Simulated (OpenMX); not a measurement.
# LuSb (Fm-3m) in OpenMX: reference runs, part 2 of 2

OpenMX 3.8.5.

## 3. Single point, PBE (atoms moved at random, drawn with an rms of 0.05 Å)

Contents of LuSb.dat:

```
System.CurrrentDirectory             ./
System.Name                          LuSb
DATA.PATH                            ./DFT_DATA13
level.of.stdout                      1
level.of.fileout                     0
Species.Number                       2
<Definition.of.Atomic.Species
  Lu  Lu8.0-s3p2d2f1         Lu_PBE13
  Sb  Sb7.0-s3p2d2           Sb_PBE13
Definition.of.Atomic.Species>

Atoms.Number                         2
Atoms.SpeciesAndCoordinates.Unit     FRAC
<Atoms.SpeciesAndCoordinates
    1  Lu    0.0009820000   -0.0053230000    0.0055600000   5.500  5.500
    2  Sb    0.4921640000    0.5000520000    0.5093510000   7.500  7.500
Atoms.SpeciesAndCoordinates>

Atoms.UnitVectors.Unit               Ang
<Atoms.UnitVectors
     0.0000000000    3.0393308489    3.0393308489
     3.0393308489    0.0000000000    3.0393308489
     3.0393308489    3.0393308489    0.0000000000
Atoms.UnitVectors>

scf.XcType                           GGA-PBE
scf.SpinPolarization                 off
scf.ElectronicTemperature            580.226
scf.energycutoff                     500.0
scf.maxIter                          100
scf.EigenvalueSolver                 band
scf.Kgrid                            9 9 9
scf.Mixing.Type                      rmm-diisk
scf.Init.Mixing.Weight               0.05
scf.Min.Mixing.Weight                0.001
scf.Max.Mixing.Weight                0.3
scf.Mixing.History                   25
scf.Mixing.StartPulay                8
scf.criterion                        1.0e-8
scf.stress.tensor                    on
MD.Type                              nomd
```

Potentials or basis: OpenMX 2013 PBE set, Lu8.0-s3p2d2f1, Sb7.0-s3p2d2, grid cutoff 500 Ry.

The run is started by

```console
$ openmx LuSb.dat -nt 1 > LuSb.std
```

Wall time 98 s (1 thread of AMD EPYC 9R45 (Zen 5), shared host); peak memory 1.3 GiB.

Results (log left out):

```yaml
Free_energy: -3626.0884 eV
Pressure: 1.7 GPa
Largest_force: 0.184 eV/Å
Band_gap_on_the_k_mesh: none (metal or under the smearing width)
```

Forces in eV/Å, atoms in the order of the input:
```
Lu   0.153 -0.084 -0.057
Sb  -0.148  0.085  0.056
```

Levels at points of the mesh, in eV from the Fermi level:
| k point | band 10 | band 11 | band 12 | band 13 | band 14 | band 15 | band 16 | band 17 |
| --- | --- | --- | --- | --- | --- | --- | --- | --- |
| (0.00, 0.00, 0.00) | -10.42 | 0.69 | 0.69 | 0.71 | 1.20 | 1.23 | 1.24 | 1.98 |

Caveat: the basis has few d functions beyond the semicore shells, which can make volumes several per cent too large; the basis of atomic orbitals isn't converged, which shifts pressures, moduli and gaps.

## 4. Single point, PBE, 27.51 Å³/atom (volume scaled by 0.98)

LuSb.dat: that of step 3 with these lines changed.

```diff
@@ -14,4 +14,4 @@
 <Atoms.SpeciesAndCoordinates
-    1  Lu    0.0009820000   -0.0053230000    0.0055600000   5.500  5.500
-    2  Sb    0.4921640000    0.5000520000    0.5093510000   7.500  7.500
+    1  Lu    0.0000000000    0.0000000000    0.0000000000   5.500  5.500
+    2  Sb    0.5000000000    0.5000000000    0.5000000000   7.500  7.500
 Atoms.SpeciesAndCoordinates>
@@ -20,5 +20,5 @@
 <Atoms.UnitVectors
-     0.0000000000    3.0393308489    3.0393308489
-     3.0393308489    0.0000000000    3.0393308489
-     3.0393308489    3.0393308489    0.0000000000
+     0.0000000000    3.0189320407    3.0189320407
+     3.0189320407    0.0000000000    3.0189320407
+     3.0189320407    3.0189320407    0.0000000000
 Atoms.UnitVectors>
@@ -28,3 +28,2 @@
 scf.ElectronicTemperature            580.226
-scf.energycutoff                     500.0
 scf.maxIter                          100
@@ -39,3 +38,4 @@
 scf.criterion                        1.0e-8
-scf.stress.tensor                    on
 MD.Type                              nomd
+scf.Ngrid                            48 48 48
+scf.energycutoff                     500.0
```

Potentials or basis: OpenMX 2013 PBE set, Lu8.0-s3p2d2f1, Sb7.0-s3p2d2, fixed grid of 48 × 48 × 48 points.

The run is started by

```console
$ openmx LuSb.dat -nt 1 > LuSb.std
```

It took 1.7 min on 1 thread of AMD EPYC 9R45 (Zen 5), shared host; peak memory 1.3 GiB.

The run converged. Its results:

```yaml
Free_energy: -3626.0742 eV
Band_gap_on_the_k_mesh: none (metal or under the smearing width)
```

Caveat: the basis has few d functions beyond the semicore shells, which can make volumes several per cent too large; the basis of atomic orbitals isn't converged, which shifts pressures, moduli and gaps.

## 5. Single point, PBE, 28.64 Å³/atom (volume scaled by 1.02)

LuSb.dat: that of step 4 with these lines changed.

```diff
@@ -20,5 +20,5 @@
 <Atoms.UnitVectors
-     0.0000000000    3.0189320407    3.0189320407
-     3.0189320407    0.0000000000    3.0189320407
-     3.0189320407    3.0189320407    0.0000000000
+     0.0000000000    3.0594594544    3.0594594544
+     3.0594594544    0.0000000000    3.0594594544
+     3.0594594544    3.0594594544    0.0000000000
 Atoms.UnitVectors>
```

The run is started by

```console
$ openmx LuSb.dat -nt 1 > LuSb.std
```

Wall time 91 s (1 thread of AMD EPYC 9R45 (Zen 5), shared host); peak memory 1.3 GiB.

The run converged. Its results:

```yaml
Free_energy: -3626.0985 eV
Band_gap_on_the_k_mesh: none (metal or under the smearing width)
```

Caveat: the basis has few d functions beyond the semicore shells, which can make volumes several per cent too large; the basis of atomic orbitals isn't converged, which shifts pressures, moduli and gaps.

## 6. Single point, PBE, 26.95 Å³/atom (volume scaled by 0.96)

LuSb.dat: that of step 5 with these lines changed.

```diff
@@ -20,5 +20,5 @@
 <Atoms.UnitVectors
-     0.0000000000    3.0594594544    3.0594594544
-     3.0594594544    0.0000000000    3.0594594544
-     3.0594594544    3.0594594544    0.0000000000
+     0.0000000000    2.9982537750    2.9982537750
+     2.9982537750    0.0000000000    2.9982537750
+     2.9982537750    2.9982537750    0.0000000000
 Atoms.UnitVectors>
```

Potentials or basis: OpenMX 2013 PBE set, Lu8.0-s3p2d2f1, Sb7.0-s3p2d2, fixed grid of 48 × 48 × 48 points.

The run is started by

```console
$ openmx LuSb.dat -nt 1 > LuSb.std
```

Wall time 1.7 min (1 thread of AMD EPYC 9R45 (Zen 5), shared host); peak memory 1.3 GiB.

The run converged. Its results:

```yaml
Free_energy: -3626.0452 eV
Band_gap_on_the_k_mesh: none (metal or under the smearing width)
```

Caveat: the basis has few d functions beyond the semicore shells, which can make volumes several per cent too large; the basis of atomic orbitals isn't converged, which shifts pressures, moduli and gaps.

## 7. Single point, PBE, 29.20 Å³/atom (volume scaled by 1.04)

LuSb.dat: that of step 6 with these lines changed.

```diff
@@ -20,5 +20,5 @@
 <Atoms.UnitVectors
-     0.0000000000    2.9982537750    2.9982537750
-     2.9982537750    0.0000000000    2.9982537750
-     2.9982537750    2.9982537750    0.0000000000
+     0.0000000000    3.0793266309    3.0793266309
+     3.0793266309    0.0000000000    3.0793266309
+     3.0793266309    3.0793266309    0.0000000000
 Atoms.UnitVectors>
```

The run is started by

```console
$ openmx LuSb.dat -nt 1 > LuSb.std
```

It took 91 s on 1 thread of AMD EPYC 9R45 (Zen 5), shared host; peak memory 1.2 GiB.

The run converged. Its results:

- Free energy: -3626.0956 eV
- Band gap on the k mesh: none (metal or under the smearing width)

Caveat: the basis has few d functions beyond the semicore shells, which can make volumes several per cent too large; the basis of atomic orbitals isn't converged, which shifts pressures, moduli and gaps.

## 8. Single point, PBE, 26.39 Å³/atom (volume scaled by 0.94)

LuSb.dat: that of step 7 with these lines changed.

```diff
@@ -20,5 +20,5 @@
 <Atoms.UnitVectors
-     0.0000000000    3.0793266309    3.0793266309
-     3.0793266309    0.0000000000    3.0793266309
-     3.0793266309    3.0793266309    0.0000000000
+     0.0000000000    2.9772862794    2.9772862794
+     2.9772862794    0.0000000000    2.9772862794
+     2.9772862794    2.9772862794    0.0000000000
 Atoms.UnitVectors>
```

The run is started by

```console
$ openmx LuSb.dat -nt 1 > LuSb.std
```

It took 1.8 min on 1 thread of AMD EPYC 9R45 (Zen 5), shared host; peak memory 1.4 GiB.

Results (log left out):

| Item | Value |
| --- | --- |
| Free energy | -3626.0034 eV |
| Band gap on the k mesh | none (metal or under the smearing width) |

Caveat: the basis has few d functions beyond the semicore shells, which can make volumes several per cent too large; the basis of atomic orbitals isn't converged, which shifts pressures, moduli and gaps.

## 9. Single point, PBE, 29.76 Å³/atom (volume scaled by 1.06)

LuSb.dat: that of step 8 with these lines changed.

```diff
@@ -20,5 +20,5 @@
 <Atoms.UnitVectors
-     0.0000000000    2.9772862794    2.9772862794
-     2.9772862794    0.0000000000    2.9772862794
-     2.9772862794    2.9772862794    0.0000000000
+     0.0000000000    3.0989407051    3.0989407051
+     3.0989407051    0.0000000000    3.0989407051
+     3.0989407051    3.0989407051    0.0000000000
 Atoms.UnitVectors>
```

Potentials or basis: OpenMX 2013 PBE set, Lu8.0-s3p2d2f1, Sb7.0-s3p2d2, fixed grid of 48 × 48 × 48 points.

The run is started by

```console
$ openmx LuSb.dat -nt 1 > LuSb.std
```

It took 88 s on 1 thread of AMD EPYC 9R45 (Zen 5), shared host; peak memory 1.2 GiB.

Results (log left out):

```yaml
Free_energy: -3626.0844 eV
Band_gap_on_the_k_mesh: none (metal or under the smearing width)
```

Caveat: the basis has few d functions beyond the semicore shells, which can make volumes several per cent too large; the basis of atomic orbitals isn't converged, which shifts pressures, moduli and gaps.

## 10. Equation of state, PBE

Potentials or basis: OpenMX 2013 PBE set, Lu8.0-s3p2d2f1, Sb7.0-s3p2d2, fixed grid of 48 × 48 × 48 points.

No new run: the results of the series are fitted here.

Results:

```yaml
Equilibrium_volume: 28.75 Å³/atom
Bulk_modulus: 68 GPa
Pressure_derivative_of_the_bulk_modulus: 3.9
```

Energy against volume, from the lowest point:
| volume (Å³/atom) | energy (meV/atom) |
| --- | --- |
| 26.391 | 47.58 |
| 26.953 | 26.67 |
| 27.514 | 12.18 |
| 28.076 | 3.55 |
| 28.637 | 0.00 |
| 29.199 | 1.45 |
| 29.760 | 7.08 |

Caveat: the basis has few d functions beyond the semicore shells, which can make volumes several per cent too large; volumes in these bases differ from converged ones by about 1 %, for some elements by several; the basis of atomic orbitals isn't converged, which shifts pressures, moduli and gaps.

## 11. Summary

```tsv
task	potentials or basis	cell	max SCF cycles	grid points, held for all volumes	gap on the mesh (eV)	pressure (GPa)
single point	OpenMX 2013 PBE set, Lu8.0-s3p2d2f1, Sb7.0-s3p2d2, grid cutoff 500 Ry	as given	100	-	none	1.8
single point	OpenMX 2013 PBE set, Lu8.0-s3p2d2f1, Sb7.0-s3p2d2, grid cutoff 500 Ry	atoms moved at random, drawn with an rms of 0.05 Å	100	-	none	1.7
equation of state	OpenMX 2013 PBE set, Lu8.0-s3p2d2f1, Sb7.0-s3p2d2, fixed grid of 48 × 48 × 48 points	as given	-	48 × 48 × 48	-	-
```

Alike in all rows: level PBE; no spin polarisation; k mesh 9 × 9 × 9; smearing fermi-dirac 0.05 eV.

Caveats: the basis has few d functions beyond the semicore shells, which can make volumes several per cent too large; the basis of atomic orbitals isn't converged, which shifts pressures, moduli and gaps; volumes in these bases differ from converged ones by about 1 %, for some elements by several (some runs).

Absolute energies hang on the potentials; compare differences alone.
